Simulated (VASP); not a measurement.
# Ti2C (R-3m) in VASP: further runs

Runs on Ti2C. Level: LDA. Tasks: single point.

Everything below comes from runs of VASP 6.6.1. Logs are shortened: lines on timing, memory, paths and dates and some standing lists are left out, and cuts for length are marked.

### Step 1. The crystal as given

The structure is trigonal, space group R-3m (No. 166). The conventional cell has a = 3.081 Å, b = 3.081 Å, c = 14.441 Å, α = 90.00°, β = 90.00°, γ = 120.00°. Ti (site symmetry 3m) is surrounded by 3 C at 2.11 Å. C (site symmetry -3m) has 6 Ti at 2.11 Å as nearest neighbours.

The cell comes from a database or a generator and needn't be the stable form of this composition.

### Step 2. Single point, LDA

Input file INCAR:

```
PREC = Accurate ; ENCUT = 460
EDIFF = 1E-6 ; ISMEAR = 0
SIGMA = 0.05 ; LREAL = False
LASPH = True ; NELM = 100
ALGO = Normal ; ISIF = 2
LWAVE = False ; LCHARG = False
GGA = CA ; ADDGRID = False
```

Input file KPOINTS:

```
regular mesh
0
Gamma
  7 7 7
```

Input file POSCAR:

```
Ti2C
1.0
    1.5406981810      0.8895225095      4.8137698526
   -1.5406981810      0.8895225095      4.8137698526
    0.0000000000     -1.7790450191      4.8137698526
Ti C
2 1
Direct
    0.7545021700      0.7545021700      0.7545021700
    0.2454978300      0.2454978300      0.2454978300
    0.5000000000      0.5000000000      0.5000000000
```

Potentials or basis: VASP PAW LDA potentials, release 64 (Ti_sv, C).

Launch:

```console
$ cat potpaw_LDA.64/Ti_sv/POTCAR potpaw_LDA.64/C/POTCAR > POTCAR
$ mpirun -np 1 vasp_std > vasp.out
```

OUTCAR:

```text
PREC = Accurate
   ENCUT = 460
   EDIFF = 1E-6
   ISMEAR = 0
   LREAL = False
   LASPH = True
   NELM = 100
   ISIF = 2
   GGA = CA

 Found     44 irreducible k-points:

 Following reciprocal coordinates:
            Coordinates               Weight
  0.000000  0.000000  0.000000      1.000000
  0.142857  0.000000 -0.000000      6.000000
  0.285714 -0.000000 -0.000000      6.000000
  0.428571  0.000000 -0.000000      6.000000
  0.142857  0.142857 -0.000000      6.000000
  0.285714  0.142857 -0.000000     12.000000
   k-points           NKPTS =     44   k-points in BZ     NKDIM =     44   number of bands    NBANDS=     18
   number of dos      NEDOS =    301   number of ions     NIONS =      3
   total plane-waves  NPLWV =  46656
   dimension x,y,z NGX =    36 NGY =   36 NGZ =   36
   dimension x,y,z NGXF=    72 NGYF=   72 NGZF=   72
   ions per type =               2   1
   NGX,Y,Z   is equivalent  to a cutoff of  11.66, 11.66, 11.66 a.u.
   NGXF,Y,Z  is equivalent  to a cutoff of  23.32, 23.32, 23.32 a.u.
 SYSTEM =  unknown system
   PREC   = accura    normal or accurate (medium, high low for compatibility)
   ISTART =      0    job   : 0-new  1-cont  2-samecut
   ICHARG =      2    charge: 1-file 2-atom 10-const
   ISPIN  =      1    spin polarized calculation?
   LNONCOLLINEAR =      F non collinear calculations
   LSORBIT =      F    spin-orbit coupling
   LASPH  =      T    aspherical Exc in radial PAW
   ENCUT  =  460.0 eV  33.81 Ry    5.81 a.u.   8.97  8.97  8.97*2*pi/ulx,y,z
   NELM   =    100;   NELMIN=  2; NELMDL= -5     # of ELM steps
   EDIFF  = 0.1E-05   stopping-criterion for ELM
   LREAL  =      F    real-space projection
   EDIFFG = 0.1E-04   stopping-criterion for IOM
   NSW    =      0    number of steps for IOM
   IBRION =     -1    ionic relax: 0-MD 1-quasi-New 2-CG
   NFREE  =      0    steps in history (QN), initial steepest desc. (CG)
   ISIF   =      2    stress and relaxation
   ISYM   =      2    0-nonsym 1-usesym 2-fastsym
   POTIM  = 0.5000    time-step for ionic-motion
   TEBEG  =    0.0;   TEEND  =   0.0 temperature during run
   PSTRESS=    0.0 pullay stress
   NELECT =      28.0000    total number of electrons
   NUPDOWN=      -1.0000    fix difference up-down
   EMIN   =  10.00;   EMAX   =-10.00  energy-range for DOS
   EFERMI =   0.00;   METHOD = LEGACY
   ISMEAR =     0;   SIGMA  =   0.05  broadening in eV -4-tet -1-fermi 0-gaus
   EFERMI_NEDOS =   21; number of points for ismear=-14 and -15
   IALGO  =     38    algorithm
   IMIX   =      4    mixing-type and parameters
     AMIX     =   0.40;   BMIX     =  1.00
     AMIX_MAG =   1.60;   BMIX_MAG =  1.00
  volume/ion in A,a.u.               =      13.19        89.04
  Fermi-wavevector in a.u.,A,eV,Ry     =   1.458670  2.756487 28.949376  2.127719
  Thomas-Fermi vector in A             =   2.575328
   LORBIT       =      0    0 simple, 1 ext, 2 COOP (PROOUT), +10 PAW based schemes
   GGA     = CA    functional components
   LHFCALC =     F    Hartree Fock is set to
   AEXX    =    0.0000 exact exchange contribution
   IVDW    =     0    specifies the selected vdW correction
   LEPSILON=     F    determine dielectric tensor
   LRPA    =     F    only Hartree local field effects (RPA)
 non-spin polarized calculation
 Gauss-broadening in eV      SIGMA  =   0.05
  energy-cutoff  :      460.00
  volume of cell :       39.58
 maximum number of plane-waves:       925
   NGX = 17   NGY = 17   NGZ = 17

 number of electron      27.9999999 magnetization

 Free energy of the ion-electron system (eV)
  ---------------------------------------------------
  ext. energy  EPLUGINS =         0.00000000
  ---------------------------------------------------
  free energy    TOTEN  =       -29.29577576 eV

  energy without entropy =      -29.29424230  energy(sigma->0) =      -29.29500903

 E-fermi :   8.1469     XC(G=0): -12.0982

 val. band max:        8.1201469657   @ k =   0.4286   0.2857   0.2857
 cond. band min:       8.1775920229   @ k =  -0.2857   0.4286   0.2857
 fundamental gap:      0.0574450573
 Fermi energy:         8.1468710688

 k-point     1 :       0.0000    0.0000    0.0000
  band No.  band energies     occupation
      1     -47.9017      2.00000
      2     -47.7954      2.00000
      3     -24.8657      2.00000
      4     -24.3407      2.00000
      5     -24.3407      2.00000
      6     -24.2874      2.00000
[... 10 lines left out ...]
     17      10.0535      0.00000
     18      10.0535      0.00000

 k-point     2 :       0.1429    0.0000   -0.0000
  band No.  band energies     occupation
      1     -47.8880      2.00000
      2     -47.7918      2.00000
      3     -24.8308      2.00000
      4     -24.4081      2.00000
      5     -24.3562      2.00000
      6     -24.3287      2.00000
[... 10 lines left out ...]
     17       9.4511      0.00000
     18      10.1291      0.00000

 k-point     3 :       0.2857   -0.0000   -0.0000
  band No.  band energies     occupation
      1     -47.8543      2.00000
      2     -47.7866      2.00000
      3     -24.7445      2.00000
      4     -24.5528      2.00000
      5     -24.4685      2.00000
      6     -24.3906      2.00000
[... 10 lines left out ...]
     17       9.8046      0.00000
     18      10.5497      0.00000

 k-point     4 :       0.4286    0.0000   -0.0000
  band No.  band energies     occupation
      1     -47.8190      2.00000
      2     -47.7906      2.00000
      3     -24.6975      2.00000
      4     -24.6499      2.00000
      5     -24.5315      2.00000
      6     -24.4344      2.00000
[... 10 lines left out ...]
     17      10.5657      0.00000
     18      10.9186      0.00000

 k-point     5 :       0.1429    0.1429   -0.0000
  band No.  band energies     occupation
      1     -47.8869      2.00000
      2     -47.7929      2.00000
      3     -24.8260      2.00000
      4     -24.4045      2.00000
      5     -24.3649      2.00000
      6     -24.3458      2.00000
[... 10 lines left out ...]
     17       9.7509      0.00000
     18       9.9322      0.00000

 k-point     6 :       0.2857    0.1429   -0.0000
  band No.  band energies     occupation
      1     -47.8627      2.00000
      2     -47.7891      2.00000
      3     -24.7684      2.00000
      4     -24.4986      2.00000
      5     -24.4635      2.00000
      6     -24.3713      2.00000
[... 10 lines left out ...]
     17       9.6583      0.00000
     18      10.3289      0.00000

 [... further k-points ...]

------------------------ aborting loop because EDIFF is reached ----------------------------------------

  FORCE on cell =-STRESS in cart. coord.  units (eV):
  Direction    XX          YY          ZZ          XY          YZ          ZX
  --------------------------------------------------------------------------------------
  -------------------------------------------------------------------------------------
  Total       -2.3389027     -2.3389027     -2.0758835      0.0000000      0.0000000      0.0000000
  in kB      -94.6698425    -94.6698425    -84.0238305      0.0000000      0.0000000      0.0000000
  external PRESSURE =     -91.1211718 kB  Pullay stress =       0.0000000 kB

 VOLUME and BASIS-vectors are now :
 -----------------------------------------------------------------------------
  energy-cutoff  :      460.00
  volume of cell :       39.58
      direct lattice vectors                 reciprocal lattice vectors
     1.540698181  0.889522510  4.813769853     0.324528195  0.187366441  0.069245798
    -1.540698181  0.889522510  4.813769853    -0.324528195  0.187366441  0.069245798
     0.000000000 -1.779045019  4.813769853     0.000000000 -0.374732882  0.069245798

 POSITION                                       TOTAL-FORCE (eV/Angst)
 -----------------------------------------------------------------------------------
      0.00000     -0.00000     10.89600         0.000000     -0.000000      0.319579
      0.00000     -0.00000      3.54531         0.000000      0.000000     -0.319579
      0.00000     -0.00000      7.22065        -0.000000     -0.000000     -0.000000
 -----------------------------------------------------------------------------------
    total drift:                               -0.000000      0.000000     -0.000000

  FREE ENERGIE OF THE ION-ELECTRON SYSTEM (eV)
  ---------------------------------------------------
  free  energy   TOTEN  =       -29.2957757571 eV

  energy  without entropy=      -29.2942423044  energy(sigma->0) =      -29.29500903
```

Run time: 36 s. Hardware: 1 thread of AMD EPYC 9R14 (Zen 4), shared host; peak memory 0.15 GiB.

The run converged, but some of its settings lie outside the range that counts as converged, so its numbers aren't taken as properties of the crystal.

What came out:

```
Free energy            : -29.2958 eV
Pressure               : -9.1 GPa
Largest force          : 0.320 eV/Å
Band gap on the k mesh : none (metal or under the smearing width)
```

Caveat: the cutoff is under 1.25 times the usual one of these potentials, so pressure, stress and relaxed cells hold a basis-set (Pulay) error.

### Step 3. Single point, LDA

INCAR is that of step 2.

KPOINTS is that of step 2.

Input file POSCAR:

```
Ti2C
1.0
    1.5406981810      0.8895225095      4.8137698526
   -1.5406981810      0.8895225095      4.8137698526
    0.0000000000     -1.7790450191      4.8137698526
Ti C
2 1
Direct
    0.7450900000      0.7988020000      0.7202090000
    0.2271710000      0.2861310000      0.2134460000
    0.5076900000      0.5134780000      0.4918170000
```

Potentials or basis: VASP PAW LDA potentials, release 64 (Ti_sv, C).

Launch:

```console
$ cat potpaw_LDA.64/Ti_sv/POTCAR potpaw_LDA.64/C/POTCAR > POTCAR
$ mpirun -np 1 vasp_std > vasp.out
```

Run time: 2.4 min. Hardware: 1 thread of AMD EPYC 9R14 (Zen 4), shared host; peak memory 0.2 GiB.

These settings aren't checked as converged: the numbers below hold their error.

What came out:

* Free energy: -29.1825 eV
* Pressure: -5.7 GPa
* Largest force: 1.859 eV/Å
* Band gap on the k mesh: none (metal or under the smearing width)

Caveat: the cutoff is under 1.25 times the usual one of these potentials, so pressure, stress and relaxed cells hold a basis-set (Pulay) error.

### Step 4. Single point, LDA

INCAR, as its differences from that of step 3:

```diff
@@ -1,2 +1,2 @@
-PREC = Accurate ; ENCUT = 460
+PREC = Accurate ; ENCUT = 650
 EDIFF = 1E-6 ; ISMEAR = 0
```

Input file KPOINTS:

```
regular mesh
0
Gamma
  6 6 6
```

Input file POSCAR:

```
Ti2C
1.0
    1.5406981810      0.8895225095      4.8137698526
   -1.5406981810      0.8895225095      4.8137698526
    0.0000000000     -1.7790450191      4.8137698526
Ti C
2 1
Direct
    0.7545021700      0.7545021700      0.7545021700
    0.2454978300      0.2454978300      0.2454978300
    0.5000000000      0.5000000000      0.5000000000
```

Launch:

```console
$ cat potpaw_LDA.64/Ti_sv/POTCAR potpaw_LDA.64/C/POTCAR > POTCAR
$ mpirun -np 1 vasp_std > vasp.out
```

Wall time 63 s (1 thread of AMD EPYC 9R14 (Zen 4), shared host); peak memory 0.22 GiB.

These settings aren't checked as converged: the numbers below hold their error.

Results:

- Free energy: -29.2706 eV
- Pressure: -8.9 GPa
- Largest force: 0.360 eV/Å
- Band gap on the k mesh: none (metal or under the smearing width)

Caveat: the k mesh is coarse (spacing up to 0.40 Å⁻¹), so the values aren't converged.

### Step 5. Single point, LDA

INCAR is that of step 4.

KPOINTS is that of step 4.

Input file POSCAR:

```
Ti2C
1.0
    1.5406981810      0.8895225095      4.8137698526
   -1.5406981810      0.8895225095      4.8137698526
    0.0000000000     -1.7790450191      4.8137698526
Ti C
2 1
Direct
    0.7450900000      0.7988020000      0.7202090000
    0.2271710000      0.2861310000      0.2134460000
    0.5076900000      0.5134780000      0.4918170000
```

Launch:

```console
$ cat potpaw_LDA.64/Ti_sv/POTCAR potpaw_LDA.64/C/POTCAR > POTCAR
$ mpirun -np 1 vasp_std > vasp.out
```

It took 3.8 min on 1 thread of AMD EPYC 9R14 (Zen 4), shared host; peak memory 0.28 GiB.

These settings aren't checked as converged: the numbers below hold their error.

What came out:

```yaml
Free_energy: -29.1636 eV
Pressure: -5.5 GPa
Largest_force: 1.814 eV/Å
Band_gap_on_the_k_mesh: none (metal or under the smearing width)
```

Caveat: the k mesh is coarse (spacing up to 0.40 Å⁻¹), so the values aren't converged.
